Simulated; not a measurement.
**Substitutions in Ag**

The calculation used DFT PBEsol, scalar-relativistic, plane waves, PAW. Settings: 420 eV cutoff, 18×18×10 k-mesh, Gaussian smearing of 0.10 eV, no spin polarisation.

Reference structure (relaxed):

```xyz
2
Lattice="2.8670 0.0000 0.0000 -1.4335 2.4829 0.0000 0.0000 0.0000 4.6908" Properties=species:S:1:pos:R:3 pbc="T T T"
Ag    0.0000    1.6553    1.1727
Ag    1.4335    0.8276    3.5181
```

Each substitution replaces an element on all its sites; cell and atoms are then relaxed within the symmetry of the start. The crystals needn't be the stable forms of their compositions. Lengths are those of the primitive cell. Mesh and smearing follow each crystal's size and gap, and all runs are without spin polarisation.

Spin-orbit coupling is left out, which matters for the bands and energies of heavy elements.

Alkali and heavier alkaline-earth metals are so soft that the uneven stress left by the relaxation (up to 0.02 GPa here) can hold the cell's axes a few per cent from the minimum, so a small departure from a more symmetric cell means little.

Question: Give the relaxed structure after Ag→Cu.

Answer:
```xyz
2
Lattice="2.5206 0.0000 0.0000 -1.2603 2.1829 0.0000 0.0000 0.0000 4.1172" Properties=species:S:1:pos:R:3 pbc="T T T"
Cu    0.0000    1.4553    1.0293
Cu    1.2603    0.7276    3.0879
```
It takes space group P6_3/mmc (No. 194, hexagonal). The conventional cell has a = 2.521 Å, b = 2.521 Å, c = 4.117 Å, α = 90.00°, β = 90.00°, γ = 120.00°. Cu (site symmetry -6m2) has 12 Cu at 2.52 Å as nearest neighbours.

Question: Give the relaxed structure after Ag→Li.

Answer:
```xyz
2
Lattice="3.0497 0.0000 0.0000 -1.5248 2.6411 0.0000 0.0000 0.0000 5.0177" Properties=species:S:1:pos:R:3 pbc="T T T"
Li    0.0000    1.7607    1.2544
Li    1.5248    0.8804    3.7633
```
Symmetry: P6_3/mmc, No. 194, hexagonal system. Conventional cell: a = 3.050 Å, b = 3.050 Å, c = 5.018 Å, α = 90.00°, β = 90.00°, γ = 120.00°. Li (site symmetry -6m2) has 12 Li at 3.05 to 3.07 Å as nearest neighbours.

Time and hardware: 7 of the runs behind this (PBEsol cell relaxation; inputs of 2 atoms) needed 7.5 to 45 s of wall time each (median 22 s), on one thread of Arm Neoverse V2 or Intel Xeon Platinum 8488C (Sapphire Rapids). Launch command: `dft run input.yaml --threads 1 --pin off --max-ram 2560MiB --backend cpu --events-out ev --progress --plain --runs-dir out`. The hosts were shared with other jobs. The program was a development build.
